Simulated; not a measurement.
# Li3Sb (Fm-3m): single point with PBE

Aim: the single point of Li3Sb with PBE.

Everything below comes from runs of the program. Logs are shortened: lines on timing, memory, paths and dates and some standing lists are left out, and cuts for length are marked.

## 1. Starting point

It takes space group Fm-3m (No. 225, cubic). The conventional cell has a = 6.545 Å, b = 6.545 Å, c = 6.545 Å, α = 90.00°, β = 90.00°, γ = 90.00°. Around Sb (site symmetry m-3m) lie 8 Li at 2.83 Å. Li (site symmetry -43m) has 4 Sb at 2.83 Å and 4 Li at 2.83 Å as nearest neighbours. Around Li (site symmetry m-3m) lie 8 Li at 2.83 Å.

The cell comes from a database or a generator and needn't be the stable form of this composition.

## 2. Single point, PBE

File input.yaml:

```yaml
crystal:
  lattice:
    - [0.0, 3.2724613356, 3.2724613356]
    - [3.2724613356, 0.0, 3.2724613356]
    - [3.2724613356, 3.2724613356, 0.0]
  atoms:
    - { symbol: Sb, position: [0.0, 0.0, 0.0] }
    - { symbol: Li, position: [0.25, 0.25, 0.25] }
    - { symbol: Li, position: [0.75, 0.75, 0.75] }
    - { symbol: Li, position: [0.5, 0.5, 0.5] }
kpoints:
  mp_grid: { grid: [4, 4, 4] }
scf:
  occupations: { method: fermi_dirac, width: 0.03 }
hamiltonian:
  xc: pbe
  pseudopotentials: { kind: all_electron, lapw: { basis_error: 0.002 } }
output:
  forces: true
  stress: true
  eigenvalues: true
```

Potentials or basis: all-electron LAPW, scalar-relativistic.

On the command line:

```console
$ dft run input.yaml --threads 2 --pin off --max-ram 6144MiB --backend cpu --events-out ev --progress --plain --runs-dir out
```

Output:

```text
Warning: RAYON_NUM_THREADS=2 ignored (pool sized by the plan → 2); use --threads N
LAPW: plane waves up to 6.014 Å⁻¹, error target 2.0e-3 eV per atom; small_component_spin mean_spin; Li in spheres of 1.138 Å, 3 of its electrons in bands, Dirac shells []; Sb in spheres of 1.696 Å, 23 of its electrons in bands, Dirac shells [] (how accurate: hamiltonian.pseudopotentials.lapw.basis_error, Limitations)
Engine: dft, x86_64-unknown-linux-gnu
Pseudopotentials: kind: all_electron
Pseudopotential: Sb, LAPW, valence charge 23, lapw/all_electron/scalar/gaussian/Sb, Koelling and Harmon's equation, gaussian nucleus
Pseudopotential: Li, LAPW, valence charge 3, lapw/all_electron/scalar/gaussian/Li, Koelling and Harmon's equation, gaussian nucleus
Functional definition: PBE
  parameter kappa = 0.804
  parameter beta = 0.06672455060314922
  exchange = pbe_x(kappa = kappa, mu = beta*pi^2/3)
  correlation = pbe_c(beta = beta)
Crystal: 4 atoms, lattice volume = 70.090 Å³
Basis set: ecut = 137.8054377225147 eV, 259 PW (Γ), exchange–correlation at level 2
Bands: 20, of which v1, the nominal top of the filled ones, is band 16 counted from 1 (15 counted from 0)
Symmetry: 48 space group operations
Space group: Fm-3m (ITA 225), of the structure as read, at distance tolerance 4.1e-5 Å
k-points: 8 of 64
Non-local potential: Sb, projectors of the file, none
Non-local potential: Li, projectors of the file, none
Initial density: superposition of atomic densities (chi_scale 0.1, normalization cell, long waves kept (reshape's long-wave potential 0.00 eV rms))
Initial wavefunctions: plane waves of lowest kinetic energy (no species holds an atomic orbital)
Functional: x = pbe(κ = 0.804, μ = 0.2195149727645171), c = pbe(β = 0.06672455060314922)
iter 1 solved again at ethr=7.69e-4 eV; its pass at ethr=1.00e-1 eV (dr2=2.46e-1 eV) is discarded
SCF iter   1: F=—  HF=-176984.826516 eV  |F-HF|=—  |Δ(HF+E_count)|=         —  Δρ=1.15e-2  dr2=2.46e-1  ethr=7.69e-4  ⟨swp⟩=2.2  Hψ=1068  notcnv=0
preconditioner: auto → none  [insulator: Δε(μ)=0.879 eV  Ē_g=7.474 eV  σ=0.030 eV  W_gap=1.00  n_scr=14 (ndim 8)  ℏωp=12.5 eV  f_vac=0.000  D(μ)=0.00/eV (n_scr^D=0)  ε∞_Penn≈3.8]
SCF iter   2: F=—  HF=-176984.761073 eV  |F-HF|=—  |Δ(HF+E_count)|=   6.54e-2  Δρ=4.12e-3  dr2=2.77e-2  ethr=7.68e-4  ⟨swp⟩=2.2  Hψ=483  notcnv=0
iter 3 solved again at ethr=3.47e-6 eV; its pass at ethr=8.64e-5 eV (dr2=1.11e-3 eV) is discarded
SCF iter   3: F=—  HF=-176984.758122 eV  |F-HF|=—  |Δ(HF+E_count)|=   2.95e-3  Δρ=8.75e-4  dr2=1.11e-3  ethr=3.47e-6  ⟨swp⟩=2.0  Hψ=805  notcnv=0
SCF iter   4: F=—  HF=-176984.758502 eV  |F-HF|=—  |Δ(HF+E_count)|=         —  Δρ=9.28e-5  dr2=5.75e-6  ethr=3.46e-6  ⟨swp⟩=2.0  Hψ=448  notcnv=0
the basis was enlarged: its passes take 98.3 KiB over the memory plan, 2 of 2 planned eigensolver slots
SCF iter   5: F=—  HF=-176984.758497 eV  |F-HF|=—  |Δ(HF+E_count)|=   4.81e-6  Δρ=5.19e-5  dr2=3.36e-6  ethr=1.80e-8  ⟨swp⟩=3.0  Hψ=475  notcnv=0
SCF iter   6: F=—  HF=-176984.758498 eV  |F-HF|=—  |Δ(HF+E_count)|=   8.34e-7  Δρ=1.63e-5  dr2=3.07e-7  ethr=1.05e-8  ⟨swp⟩=2.0  Hψ=448  notcnv=0
SCF iter   7: F=-176984.758498 eV  HF=-176984.758498 eV  |F-HF|=9.90e-10  |Δ(HF+E_count)|=   1.72e-7  Δρ=2.48e-6  dr2=6.78e-9  ethr=9.58e-10  ⟨swp⟩=2.1  Hψ=449  notcnv=0
SCF 1 converged in 7 iterations: F = -176984.758498 eV  dr2 = 6.78e-9
SCF converged after 7 iterations
Free energy (F): -176984.758498 eV
Harris-Foulkes:  -176984.758498 eV  (|F-HF|=9.90e-10)
Internal energy: -176984.758498 eV  (E = F + TS)
E sigma→0 (E₀):  -176984.758498 eV
Entropy (-TS):   -0.000001 eV (-0.000 meV/atom)
Fermi energy:    6.976635 eV
--- Per-component energies (eV) ---
  E_band       = -1236.482204
  E_kinetic    = 186482.448897
  E_xc         = -4798.876036
  E_electrostatic = -358668.331358  (all electrons and nuclei)
  E_smearing   = -0.000001  (= −TS)
  E_closure    = 0.000000  (closes the sum)
  E_atoms      = -176972.418369  (free atoms, spherical and without spin; not in F)
  Σ components = -176984.758498   (vs F -176984.758498, Δ=0.00e0)
  Basis errors (estimates in eV, not in F): energy 7.5e-4 per atom: plane waves 7.0e-4 (3.6e-4 summed), levels above the bands 4.2e-67, relativity 1.2e-8, radial functions 5.5e-5, core shells 1.5e-11; eigenvalues (radial functions only) 6.7e-6; not estimated: angular momenta, meshes, grids; target (lapw.basis_error) 2.0e-3; muffin-tin radii Li 1.138 Å, Sb 1.696 Å
--- Forces (eV/Å), atoms counted from 1 ---
  atom   1  Sb     0.00000000     0.00000000     0.00000000
  atom   2  Li     0.00000000     0.00000000    -0.00000000
  atom   3  Li     0.00000000    -0.00000000     0.00000000
  atom   4  Li     0.00000000    -0.00000000     0.00000000
  max |Σ_I F_I| component: 4.63e-18 eV/Å
--- Stress (GPa, compression-positive) ---
        0.126724       0.000000      -0.000000
        0.000000       0.126724       0.000000
       -0.000000       0.000000       0.126724
  P = ⅓ Tr σ = 0.1267 GPa (1.267 kbar)
--- Band table (eV; the first three rows and the last of 8) ---
  k-point 0: bands = ["-136.4496", "-89.4146", "-89.4146", "-89.4146", "-40.3429", "-39.4478", "-39.4392", "-21.2291", "-21.2291", "-21.2291", "-21.2175", "-21.2175", "-2.6747", "6.6260", "6.6260", "6.6260", "8.9234", "9.5991", "9.5991", "9.5991"]
  k-point 1: bands = ["-136.4496", "-89.4146", "-89.4146", "-89.4146", "-40.3427", "-39.4466", "-39.4405", "-21.2285", "-21.2285", "-21.2284", "-21.2175", "-21.2175", "-2.3761", "4.2210", "6.2269", "6.2269", "9.0654", "9.5910", "9.5910", "11.5251"]
  k-point 2: bands = ["-136.4496", "-89.4146", "-89.4146", "-89.4146", "-40.3425", "-39.4436", "-39.4435", "-21.2278", "-21.2278", "-21.2276", "-21.2173", "-21.2173", "-1.9906", "2.7965", "5.9799", "5.9799", "8.8399", "8.8399", "8.9594", "12.4661"]
  k-point 7: bands = ["-136.4496", "-89.4146", "-89.4146", "-89.4146", "-40.3424", "-39.4435", "-39.4435", "-21.2276", "-21.2276", "-21.2263", "-21.2178", "-21.2169", "-1.7143", "3.7702", "3.7702", "4.1213", "9.4884", "10.0139", "11.6567", "11.6567"]
```

Run time: 0.53 s. Hardware: 2 threads of AMD EPYC 9B45 (Zen 5), shared host; peak memory 0.28 GiB.

Results:

* Free energy: -176984.7585 eV
* Pressure: 0.1 GPa
* Band gap on the k mesh: 0.70 eV, indirect (least direct gap 2.30 eV)

Levels at points of the mesh, in eV from the valence-band top:
```
             k point  band 13  band 14  band 15  band 16  band 17  band 18  band 19  band 20
  (0.00, 0.00, 0.00)    -9.30     0.00     0.00     0.00     2.30     2.97     2.97     2.97
 (0.00, 0.00, -0.50)    -8.62    -3.83    -0.65    -0.65     2.21     2.21     2.33     5.84
(0.00, -0.50, -0.50)    -8.35    -3.36    -2.16    -2.16     0.70     3.02     7.00     7.00
```

Caveat: spin-orbit coupling is left out, which moves the levels of the heavy elements. Expect the measured gap to be larger: semilocal functionals such as PBE lack the derivative discontinuity.
